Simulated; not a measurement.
All numbers below come from DFT PBE, scalar-relativistic, plane waves, PAW. All cells share a 420 eV cutoff and Γ-centred k meshes spaced at most 0.3 Å⁻¹ (0.19 for metals, 2π included).

These are static lattice energies at zero pressure. Larger cells and other orderings weren't all tried, so the list isn't exhaustive. Spin–orbit coupling is left out. No run is spin-polarised.

(1) Which is lower for K2Te, the fluorite or the CaC2 structure, and by how much?

## Answers

(1) The fluorite structure, by 130 meV/atom. It takes 46.5 Å³/atom against 39.1.

Time and hardware: 8 of the runs behind this (PBE cell relaxation) took 9.7 s to 6.7 min of wall time each (median 23 s), on one thread of various Arm Neoverse and Intel Xeon processors (where recorded). Some shared hosts; development build.
